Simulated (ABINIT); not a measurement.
Wanted: the native input for an ABINIT 10.8.3 (patched build) run.

* Task: single point
* Functional: PBE
* Potentials or basis: JTH PAW PBE v2.0
* Cutoff: 707 eV
* k mesh: 7 × 7 × 7
* Occupations: fermi-dirac, width 0.05 eV
* Spin: no spin polarisation
* Fine-grid cutoff: 1306.15 eV

The system is Cu3Pt.

```
Pt Cu
1.0
     3.71000    0.00000    0.00000
     0.00000    3.71000    0.00000
     0.00000    0.00000    3.71000
Pt Cu
1 3
Direct
  0.00871 0.99377 0.99237
  0.50309 0.50431 0.00551
  0.48735 0.00597 0.50376
  0.01087 0.50493 0.52404
```

The cell isn't the ideal one: atoms moved at random, drawn with an rms of 0.05 Å.

The input as run:

run.abi

```
# Pseudopotentials
pp_dirpath "./"
pseudos "Pt.GGA_PBE-JTH.xml, Cu.GGA_PBE-JTH.xml"

# Structure
acell 7.0108839224 7.0108839224 7.0108839224
rprim
     1.0000000000     0.0000000000     0.0000000000
     0.0000000000     1.0000000000     0.0000000000
     0.0000000000     0.0000000000     1.0000000000
ntypat 2
znucl 78 29
natom 4
typat 1 2 2 2
xred
     0.0087130000    -0.0062330000    -0.0076310000
     0.5030910000     0.5043090000     0.0055050000
     0.4873510000     0.0059670000     0.5037610000
     0.0108670000     0.5049330000     0.5240350000
chkprim 0
chksymtnons 0
tolsym 1.0e-6

# Plane-wave basis
ecut 26.0
pawecutdg 48.0
pawxcdev 0

# k points
kptopt 1
ngkpt 7 7 7
nshiftk 1
shiftk 0.0 0.0 0.0

# Exchange and correlation
ixc 11

# Bands and occupations
nband 41
occopt 3
tsmear 0.05 eV

# SCF cycle
nstep 100
tolvrs 1.0e-9

# Output
iomode 3
prtwf 0
prteig 0
prtebands 0
enunit 2
prtden 1
prtvha 1
prtvclmb 1
prtpot 1
```

Potentials or basis: JTH PAW PBE v2.0.

Launch:

```console
$ abinit run.abi > log 2>&1
```

Results of the run:

| Item | Value |
| --- | --- |
| Pressure | 3.9 GPa |
| Largest force | 1.206 eV/Å |
| Band gap on the k mesh | none (metal or under the smearing width) |
| Valence electrons inside the program's atomic spheres | Pt 8.69; Cu 17.36, 17.37 |

Run time: 24 min on 1 thread of Intel(R) Xeon(R) Platinum 8488C (Sapphire Rapids), with other jobs on the host, peak memory 0.48 GiB.
